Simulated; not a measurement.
Input and command of a plane-wave DFT calculation:

```yaml
crystal:
  lattice:
    - [-1.6339178623, 2.8300287528, -3.2192278569]
    - [3.2678357245, 0.0, -3.2192278569]
    - [-1.6339178622, -2.8300287528, -3.2192278569]
  atoms:
    - { symbol: Ti, position: [0.0, 0.0, 0.0] }
    - { symbol: Ti, position: [0.6666666667, 0.6666666667, 0.6666666667] }
    - { symbol: Ti, position: [0.3333333333, 0.3333333333, 0.3333333333] }
    - { symbol: S, position: [0.5, 0.8333333333, 0.1666666667] }
    - { symbol: S, position: [0.1666666667, 0.5, 0.8333333333] }
    - { symbol: S, position: [0.8333333333, 0.1666666667, 0.5] }
basis:
  ecutwfc: 420
kpoints:
  mp_grid: { grid: [12, 12, 12] }
hamiltonian:
  xc: pbe
scf:
  occupations: { method: gaussian, width: 0.1 }
output:
  forces: true
  stress: true
  eigenvalues: true
relax:
  adjacent_minimum: "off"
  f_tol: 0.015
  max_steps: 60
  cell: { stress_tol: 0.15 }
```

```bash
dft run input.yaml --threads 1 --pin off --max-ram 2560MiB --backend cpu --events-out ev --progress --plain --runs-dir out
```

Processor: Intel(R) Xeon(R) Platinum 8488C (Sapphire Rapids), 1 thread, on a host shared with other jobs.

Question: How long does it run, and how much memory does it take?

Answer: About 94 s on 1 thread of Intel(R) Xeon(R) Platinum 8488C (Sapphire Rapids), with other jobs on the host, peak memory 0.73 GiB. It solves 33 bands at 189 k points (the mesh reduced by the symmetry that the task leaves, which can be less than the crystal's) with about 1757 plane waves (on the last cell), in 12 SCF iterations over 2 ionic steps.
